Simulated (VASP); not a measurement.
Crystal: ScGa3.

```
CELL_PARAMETERS angstrom
4.09500 0.00000 0.00000
0.00000 4.09500 0.00000
0.00000 0.00000 4.09500
ATOMIC_POSITIONS crystal
Ga 0.50000 0.50000 0.00000
Ga 0.50000 0.00000 0.50000
Ga 0.00000 0.50000 0.50000
Sc 0.00000 0.00000 0.00000
```

| Quantity | Value |
| --- | --- |
| Program | VASP 6.6.1 |
| Task | relaxation of cell and atoms |
| Functional | PBEsol |
| Dispersion | D4 |
| Potentials or basis | VASP PAW PBE potentials, release 64 (Ga_d, Sc_sv) |
| Cutoff | 600 eV |
| k mesh | 7 × 7 × 7 |
| Occupations | fermi-dirac, width 0.05 eV |
| Spin | no spin polarisation |

At the start: pressure -5.0 GPa; volume 17.17 Å³/atom.

Problem. Where does the relaxation end?

Solution. Over 3 steps the energy falls by 18.6 meV/atom and the volume is 16.05 Å³/atom (-6.5 %); space group Pm-3m (No. 221, to 0.05 Å).

Step by step:
```
step  energy change (eV)  largest force (eV/Å)  pressure (GPa)  volume (Å³)
   1              0.0000                0.0000           -4.95        68.67
   2             -0.0722                0.0000            0.97        63.53
   3             -0.0744                0.0000           -0.01        64.20
```

Final structure:
```cif
data_structure
_symmetry_space_group_name_H-M 'P 1'
_symmetry_Int_Tables_number 1
_cell_length_a 4.0042
_cell_length_b 4.0042
_cell_length_c 4.0042
_cell_angle_alpha 90.000
_cell_angle_beta 90.000
_cell_angle_gamma 90.000
_cell_volume 64.20
loop_
_atom_site_label
_atom_site_type_symbol
_atom_site_fract_x
_atom_site_fract_y
_atom_site_fract_z
_atom_site_occupancy
Ga1 Ga 0.50000 0.50000 0.00000 1
Ga2 Ga 0.50000 0.00000 0.50000 1
Ga3 Ga 0.00000 0.50000 0.50000 1
Sc1 Sc 0.00000 0.00000 0.00000 1
```

Caveat: the PAW data sets were made with another functional, which shifts forces and pressure a little; pairwise dispersion overbinds metals, which lowers pressure and volume.

Time and hardware: the PBEsol+D4 cell relaxation behind this (4 atoms in its input) took 77 s of wall time on one MPI rank of AMD EPYC 9R45 (Zen 5). Launch command: `mpirun -np 1 vasp_std > vasp.out`. The host was shared with other jobs.
